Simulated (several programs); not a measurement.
## AgI (P4/nmm) from semi-empirical methods to plane-wave DFT

AgI (P4/nmm) from a database structure, relaxed with r2SCAN+rVV10 in the unnamed code, was computed with several methods. The symmetry is P4/nmm (No. 129, tetragonal); conventional cell a = 4.395 Å, c = 6.431 Å, 31.06 Å³ an atom. Ag has 4 I at 2.89 Å; I has 4 Ag at 2.89 Å. The values are computed, spin-unpolarised, and not measurements.

```
Ag I
1.0
     4.39533    0.00000    0.00000
     0.00000    4.39533    0.00000
     0.00000    0.00000    6.43139
Ag I
2 2
Direct
  0.00000 0.00000 0.00000
  0.50000 0.50000 0.00000
  0.00000 0.50000 0.70862
  0.50000 0.00000 0.29138
```

Gaps and times are for a single point on this cell; volume and bulk modulus come from each method's own relaxation or energy curve at fixed shape, which is too stiff where a cell has free coordinates or axes. Times are rough, from shared hosts (AMD EPYC 7R43 64-Core Processor; Arm Neoverse V1). A double dagger marks a value from a curve with shape and coordinates held. A star marks a curve whose lowest point is an end point. PM6 (MOPAC), PM7 (MOPAC), GFN1-xTB (tblite), GFN2-xTB (tblite) treat a cluster of cells at its zone centre, which samples few k points: where these miss a band edge, the gap comes out too large for that reason alone. Gaps from k meshes are read at a limited set of points (mesh, symmetry points, PBE's band edges), so each method's own least gap may be somewhat smaller. xTB and the PM methods were fitted mostly to molecules, and can miss a solid's gap by electronvolts. Minimal bases can be far off for gaps. Times of the plane-wave ladder aren't listed, since it ran on unlike processors and cards. Curves at held shape can't give the bulk modulus of a layered or molecular crystal, so none is listed. GLLB-SC's gap includes the derivative discontinuity. d marks a direct gap, i an indirect one (no mark: not told apart), a dash a value that wasn't computed or didn't pass its checks.

```csv
method,kind,gap (eV),own volume (Å³/atom),bulk modulus (GPa),atoms computed,processor time
PBE-D3(BJ),semilocal,–,30.09,–,4,–
r2SCAN+rVV10,semilocal,–,31.06,–,4,–
PBE-D4,semilocal,–,30.02,–,4,–
GFN1-xTB (tblite),tight binding,2.98,33.68‡,–,cluster,–
light PBE (260 eV and a coarse mesh),light plane-wave,1.31 d,–,–,4,1.7 s
GFN2-xTB (tblite),tight binding,4.74,33.85*‡,–,cluster,–
PBE/SZV (CP2K),small basis,1.63 d,–,–,4,–
PM7 (MOPAC),semi-empirical,6.98,32.81‡,–,cluster,–
PBE,semilocal,1.34 d,–,–,4,–
LDA,semilocal,1.10 d,–,–,4,–
PM6 (MOPAC),semi-empirical,3.82,–,–,cluster,–
PBE/single zeta (GPAW),small basis,1.34 d,–,–,4,–
PBE/DZVP (CP2K),small basis,1.36 d,33.39‡,–,4,–
r2SCAN,semilocal,1.79 d,–,–,4,–
GLLB-SC (GPAW),model potential,2.46,–,–,4,–
PBE+SOC,semilocal,1.07 d,–,–,4,–
LC-ωPBE,hybrid,7.06 d,–,–,4,–
DDH-PBE0,hybrid,2.54 d,–,–,4,–
PBE0,hybrid,3.05 d,–,–,4,–
HSE06,hybrid,2.38 d,–,–,4,–
r2SCAN0,hybrid,3.32 d,–,–,4,–
```

Against HSE06 (2.38 eV) and with closed or daggered gaps left aside, the nearest gap at the points sampled is that of GLLB-SC (GPAW) (+0.08 eV) and the farthest that of LC-ωPBE (+4.68 eV). HSE06 is only a yardstick of convenience, and nearness to it can be luck.

Only the rows marked +SOC include spin-orbit coupling.
